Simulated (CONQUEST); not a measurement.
## InAs under changes of volume

One of the cells (27.489 Å³/atom); the others are scaled copies at fixed shape and fractional positions:

```xyz
4
Lattice="4.2681 0.0000 0.0000 0.0000 4.2681 0.0000 0.0000 0.0000 6.0360" Properties=species:S:1:pos:R:3 pbc="T T T"
In    0.0000    0.0000    0.0000
In    2.1340    2.1340    3.0180
As    0.0000    2.1340    1.5090
As    2.1340    0.0000    4.5270
```

```yaml
Program: CONQUEST 1.3
Functional: LDA
Potentials_or_basis: PseudoDojo NC LDA, DZP, grid of 40 × 40 × 60 points
k_mesh: 6 × 6 × 5
Occupations: fermi-dirac, width 0.05 eV
Spin: no spin polarisation
```

```csv
volume (Å³/atom),energy over the lowest point (meV/atom),pressure (GPa)
25.840,22.73,4.6
26.389,10.04,2.9
26.939,2.65,1.5
27.489,0.00,0.1
28.039,?,?
28.588,6.83,-2.1
29.138,15.58,-3.0
```

What does the run at 28.039 Å³/atom give?

Energy over the lowest point 1.55 meV/atom; pressure -1.0 GPa.

Worked out: A Birch-Murnaghan fit of order 3 (a polynomial in V^(-2/3)) to the other rows has its minimum at 27.55 Å³/atom with B0 = V·E''(V) = 61 GPa and B' = 4.6. It gives 1.53 meV/atom at 28.039 Å³/atom, against the run's 1.55, and -dE/dV = -1.0 GPa, against -1.0.

Energies are extrapolated to zero smearing.

Caveats: the basis of atomic orbitals isn't converged, which shifts pressures, moduli and gaps; the run breaks the cell's symmetry a little.

Timing: 7 timed runs behind this (LDA equation of state) needed 59 to 81 s of wall time each (median 71 s), on one thread of Intel Xeon Platinum 8488C (Sapphire Rapids). Launch command: `Conquest`. The hosts were shared, so the times are rough.
